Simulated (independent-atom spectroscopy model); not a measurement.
Data sheet for Mg₃BN₃ from an independent-atom model

Density 2.395 g/cm³ (from a cell in the Crystallography Open Database); formula mass 126 g/mol; mass fractions Mg 58.0 %, B 8.6 %, N 33.4 %.

**X-ray fluorescence.** Calculated with the Sherman equation for a thick sample under monochromatic light: primary fluorescence only, ideal detector. Only a fixed set of main lines is modelled (Kα, Kβ; from Sc Lℓ, Lη, Lα, Lβ1-4,6,15, Lγ1-3; from Gd Mα and Mβ, which are rough), and Siegbahn partners within 80 eV are merged at their weighted mean. Lines under 1 keV or 0.3 % are left out.

Conditions: 17.479 keV photons, incidence 60°, take-off 40° from the surface.

| energy (keV) | assignment | relative intensity | depth (μm) |
| --- | --- | --- | --- |
| 1.254 | Mg Kα1,2 | 100.0 | 2.8 |

The depth is the 1/e sampling depth of each line in this geometry.

**Electron-excited X-ray lines.** Calculated thin-foil intensities (RBEB ionisation, xraylib yields and rates) for an ideal detector. Only a fixed set of main lines is modelled (Kα, Kβ; from Sc Lℓ, Lη, Lα, Lβ1-4,6,15, Lγ1-3; from Gd Mα and Mβ, which are rough), and Siegbahn partners within 80 eV are merged at their weighted mean. Lines under 0.5 % are left out.

Conditions: 120 keV beam, spectrum up to 20 keV.

```csv
energy (keV),assignment,relative intensity
0.183,"B Kα1,2",13.4
0.392,"N Kα1,2",59.1
1.254,"Mg Kα1,2",100.0
```

**Photoelectron survey.** Simulated survey. Each area is atoms × Dirac-Hartree-Slater cross section × dipole angular factor (unpolarised light) × TPP-2M mean free path, with flat transmission and tabulated elemental binding energies, so there are no chemical shifts. The TPP-2M gap parameter is set to 0, which shortens the paths if the solid is an insulator. At this photon energy non-dipole terms are ignored and TPP-2M is extrapolated. Listed are full shells bound by more than 14 eV, with kinetic energy above 150 eV and area above 1 % of the strongest (a doublet is listed only if both partners pass the cuts on binding and kinetic energy, and then whole if its stronger partner passes 1 %); Auger lines and the 2s levels of N, O and F are left out, and shallow levels are bands in real solids.

Conditions: photon energy 9251.7 eV, 90° between source and analyser.

| binding energy (eV) | assignment | relative intensity |
| --- | --- | --- |
| 88.6 | Mg 2s | 6.8 |
| 401.6 | N 1s | 11.2 |
| 1303.0 | Mg 1s | 100.0 |

**X-ray optical constants.** Computed refractive index n = 1 − δ + iβ (Henke tables, independent atoms, no near-edge structure). The attenuation length counts photoabsorption alone, and no critical angle is given where β exceeds 0.3 δ.

```
hν (eV)          δ          β  attenuation length (μm)  critical angle (°)
  183.3  1.032e-02  4.888e-03                    0.110                   –
    268  5.688e-03  1.799e-03                    0.205                   –
  392.4  2.442e-03  4.836e-04                    0.520                4.00
    519  1.659e-03  4.396e-04                    0.432                3.30
  676.8  1.014e-03  1.708e-04                    0.853                2.58
 1253.6  2.586e-04  1.590e-05                     4.95                1.30
 8047.8  7.645e-06  7.355e-08                      167               0.224
 9251.7  5.774e-06  4.211e-08                      253               0.195
  14200  2.440e-06  7.464e-09                      931               0.127
  21200  1.092e-06  1.444e-09                     3220              0.0847
```

The total electron density is 0.711 per Å³.
